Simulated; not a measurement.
A plane-wave DFT run (scalar-relativistic PAW potentials unless the input names others): input and command.

```yaml
crystal:
  lattice:
    - [0.0, 0.0, 6.3185017336]
    - [-7.6655601318, 0.0, 0.0]
    - [3.8327800659, -6.6385698084, 0.0]
  atoms:
    - { symbol: Ga, position: [0.5000621911, 0.1666666667, 0.3333333333] }
    - { symbol: Ga, position: [0.5000621911, 0.1666666667, 0.8333333333] }
    - { symbol: Ga, position: [0.5000621911, 0.6666666667, 0.3333333333] }
    - { symbol: Ga, position: [0.5000621911, 0.6666666667, 0.8333333333] }
    - { symbol: Ga, position: [6.21911e-05, 0.3333333333, 0.1666666667] }
    - { symbol: Ga, position: [6.21911e-05, 0.3333333333, 0.6666666667] }
    - { symbol: Ga, position: [6.21911e-05, 0.8333333333, 0.1666666667] }
    - { symbol: Ga, position: [6.21911e-05, 0.8333333333, 0.6666666667] }
    - { symbol: P, position: [0.8739378089, 0.1666666667, 0.3333333333] }
    - { symbol: P, position: [0.8739378089, 0.1666666667, 0.8333333333] }
    - { symbol: P, position: [0.8739378089, 0.6666666667, 0.3333333333] }
    - { symbol: P, position: [0.8739378089, 0.6666666667, 0.8333333333] }
    - { symbol: P, position: [0.3739378089, 0.3333333333, 0.1666666667] }
    - { symbol: P, position: [0.3739378089, 0.3333333333, 0.6666666667] }
    - { symbol: P, position: [0.3739378089, 0.8333333333, 0.1666666667] }
    - { symbol: P, position: [0.3739378089, 0.8333333333, 0.6666666667] }
basis:
  ecutwfc: "40 Ry/bohr"
kpoints:
  mp_grid: { grid: [6, 6, 6] }
hamiltonian:
  xc: pbesol
scf:
  occupations: { method: gaussian, width: 0.1 }
  max_iter: 100
output:
  forces: true
  eigenvalues: true
  stress: true
```

```bash
dft run input.yaml --threads 2 --pin off --max-ram 5120MiB --backend cpu --events-out ev --progress --plain --runs-dir out
```

**Question.** What is wrong with this input?

**Answer.** The program refuses it, because of a cutoff in the wrong unit (basis.ecutwfc: 420 → "40 Ry/bohr"). With the sound run's settings it is accepted.

Abridged log:
```
Error: YAML parse error: error: line 24 column 12: unknown unit factor `Ry/bohr`
  --> <input>:24:12
   |
22 |     - { symbol: P, position: [0.3739378089, 0.8333333333, 0.6666666667] }
23 | basis:
24 |   ecutwfc: "40 Ry/bohr"
   |            ^ unknown unit factor `Ry/bohr`
25 | kpoints:
26 |   mp_grid: { grid: [6, 6, 6] }
   |
```